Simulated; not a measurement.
# RbCl: single point with r2SCAN0+D4

Crystal: RbCl.

```
Rb Cl
1.0
     0.03911    3.29766    3.26216
     3.32130    0.02942    3.27184
     3.30844    3.29449    0.04228
Rb Cl
1 1
Cartesian
  0.0000 0.0000 0.0000
  3.3344 3.3108 3.2881
```

The cell isn't the ideal one: cell strained at random at fixed volume.

```yaml
Program: an electronic-structure code
Task: single point
Functional: r2SCAN0
Dispersion: D4
Potentials_or_basis: built-in PAW
Cutoff: "500 eV (not typed: the program's choice for these potentials)"
k_mesh: 4 × 4 × 4
Occupations: fermi-dirac, width 0.02 eV
Spin: no spin polarisation
```

* Pressure: 0.2 GPa
* Band gap on the k mesh: 7.37 eV, direct

Stress tensor (GPa, compression positive):
```
-0.08 -0.04 -0.08
-0.04  0.08 -0.05
-0.08 -0.05  0.53
```

Levels at points of the mesh, in eV from the valence-band top:
```tsv
k point	band 6	band 7	band 8	band 9	band 10	band 11
(0.00, 0.00, 0.00)	-0.04	-0.02	0.00	7.37	10.41	10.53
(0.00, 0.00, -0.50)	-0.95	-0.42	-0.39	10.05	10.49	12.96
(0.00, -0.50, 0.00)	-0.95	-0.41	-0.38	10.05	10.47	12.91
(0.00, -0.50, -0.50)	-0.38	-0.13	-0.11	8.46	10.80	12.13
(-0.50, 0.00, 0.00)	-0.95	-0.41	-0.39	10.05	10.49	12.92
(-0.50, 0.00, -0.50)	-0.37	-0.14	-0.11	8.45	10.81	12.15
(-0.50, -0.50, 0.00)	-0.35	-0.15	-0.13	8.43	10.82	12.19
(-0.50, -0.50, -0.50)	-0.95	-0.37	-0.36	10.04	10.42	12.92
```

It took 45 s on 2 threads of Intel(R) Xeon(R) Platinum 8259CL CPU @ 2.50GHz (Skylake/Cascade Lake), with other jobs on the host, peak memory 1.8 GiB.

Caveat: the PAW data sets come from PBE, with cores solved anew for the run's functional, which leaves a small shift of forces and pressure; the thresholds are loose for stress.
